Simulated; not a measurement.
The system is Mg3Si.

```
Si Mg
1.0
     3.12725    0.00000    0.00000
     0.00000    4.93519    0.00000
     0.00000    0.00000    5.19634
Si Mg
1 3
Direct
  0.50000 0.00000 0.16437
  0.50000 0.50000 0.84138
  0.00000 0.50000 0.32648
  0.00000 0.00000 0.66778
```

The cell comes from a database or a generator and needn't be the stable form of this composition.

- Program: an electronic-structure code
- Task: relaxation of cell and atoms
- Functional: PBEsol
- Potentials or basis: built-in PAW
- Cutoff: 420 eV (not typed: the program's choice for these potentials)
- k mesh: 9 × 6 × 5
- Occupations: fermi-dirac, width 0.05 eV
- Spin: no spin polarisation

At the start: volume 20.05 Å³/atom.

Problem. Where does the relaxation end?

Solution. It ends after 8 steps and the volume is 19.47 Å³/atom (-2.9 %); space group Pmm2 (No. 25, to 0.05 Å).

Step by step:
| step | energy change (eV) | largest force (eV/Å) | volume (Å³) |
| --- | --- | --- | --- |
| 1 | 0.0000 | 0.0349 | 80.20 |
| 2 | -0.0115 | 0.0080 | 78.03 |
| 3 | -0.0199 | 0.0343 | 77.31 |
| 4 | -0.0394 | 0.0439 | 76.84 |
| 5 | -0.0527 | 0.0547 | 76.66 |
| 6 | -0.0561 | 0.0218 | 78.27 |
| 7 | -0.0566 | 0.0086 | 77.88 |
| 8 | -0.0566 | 0.0085 | 77.88 |

Final structure:
```
Si Mg
1.0
     2.93246    0.00000    0.00000
     0.00000    4.97931    0.00000
     0.00000    0.00000    5.33378
Si Mg
1 3
Cartesian
  1.4662 0.0000 0.8600
  1.4662 2.4897 4.5114
  0.0000 2.4897 1.7656
  0.0000 0.0000 3.5307
```

Caveat: the plane-wave basis is chosen anew once the cell has moved, so the energies of steps on either side of that aren't comparable; the PAW data sets come from PBE, with cores solved anew for the run's functional, which leaves a small shift of forces and pressure.

Time and hardware: the PBEsol cell relaxation behind this (4 atoms in its input) took 47 s (wall time) on 2 threads of Arm Neoverse V1, with a peak memory of 0.38 GiB. The command was `dft run input.yaml --threads 2 --pin off --max-ram 5632MiB --backend cpu --events-out ev --progress --plain --runs-dir out`. The host was shared with other jobs. The program was a development build.
